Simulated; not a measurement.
# Li2CrFeAs2, space group P-4m2: a conversion between chain and input file

Program: an electronic-structure code through its Python package.

Script `li2crfeas2.py`:
```python
"""Chain to YAML and back, for Li2CrFeAs2."""

from pathlib import Path

import dft
from pymatgen.core import Lattice, Structure
from pymatgen.io.ase import AseAtomsAdaptor

SMEARING = "cold"
SMEARING_WIDTH = 0.1
FUNCTIONAL = "r2scan"
MESH = (7, 7, 4)


def main() -> None:
    pmg_structure = Structure(
        Lattice([[3.92706, 0.0, 0.0], [0.0, 3.92706, 0.0], [0.0, 0.0, 6.13137]]),
        ["Li", "Li", "Cr", "Fe", "As", "As"],
        [
            [0.5, 0.5, 0.0],
            [0.0, 0.0, 0.0],
            [0.5, 0.5, 0.5],
            [0.0, 0.0, 0.5],
            [0.5, 0.0, 0.272322],
            [0.0, 0.5, 0.727678],
        ],
    )
    structure = dft.Crystal.from_ase(AseAtomsAdaptor.get_atoms(pmg_structure)).moments(Cr=3, Fe=-3.5)

    calculation = (
        structure.calculation()
        .occupations(SMEARING, width=SMEARING_WIDTH)
        .spin("collinear")
        .functional(FUNCTIONAL)
        .kpoints(*MESH)
        .forces()
        .stress()
    )
    Path("written.yaml").write_text(calculation.to_yaml())
    back = dft.Calculation.from_yaml("written.yaml")
    print(back.to_python())
    print("same input:", back.to_yaml() == calculation.to_yaml())


if __name__ == "__main__":
    main()
```

Running `python li2crfeas2.py` prints:
```text
(
    az.Lattice.of(((3.92706, 0.0, 0.0), (0.0, 3.92706, 0.0), (0.0, 0.0, 6.13137)))
    .atom("Li", (0.5, 0.5, 0.0))
    .atom("Li", (0.0, 0.0, 0.0))
    .atom("Cr", (0.5, 0.5, 0.5))
    .atom("Fe", (0.0, 0.0, 0.5))
    .atom("As", (0.5, 0.0, 0.272322))
    .atom("As", (0.0, 0.5, 0.7276780000000002))
    .moments({"Cr": 3.0, "Fe": -3.5})
    .calculation()
    .kpoints(7, 7, 4)
    .functional("r2scan")
    .spin("collinear")
    .occupations(method="cold", width=0.1)
    .forces()
    .stress()
)

same input: True
```

`written.yaml`, as written:
```yaml
crystal:
  lattice:
    - [3.92706, 0.0, 0.0]
    - [0.0, 3.92706, 0.0]
    - [0.0, 0.0, 6.13137]
  atoms:
    - { symbol: Li, position: [0.5, 0.5, 0.0] }
    - { symbol: Li, position: [0.0, 0.0, 0.0] }
    - { symbol: Cr, position: [0.5, 0.5, 0.5] }
    - { symbol: Fe, position: [0.0, 0.0, 0.5] }
    - { symbol: As, position: [0.5, 0.0, 0.272322] }
    - { symbol: As, position: [0.0, 0.5, 0.7276780000000002] }
kpoints:
  mp_grid:
    grid: [7, 7, 4]
hamiltonian:
  xc: r2scan
magnetization:
  spin_polarized: true
  per_species:
    Cr: 3.0
    Fe: -3.5
scf:
  occupations:
    method: cold
    width: 0.1
output:
  forces: true
  stress: true
```

The input is only written out: it wasn't run, and its settings aren't tested. The structure comes from a database and needn't be a stable phase.

The run behind this (6 atoms in its input) took 1 s on one thread of Intel Xeon Platinum 8259CL (Skylake/Cascade Lake). The host was shared with other jobs. The program was a development build.
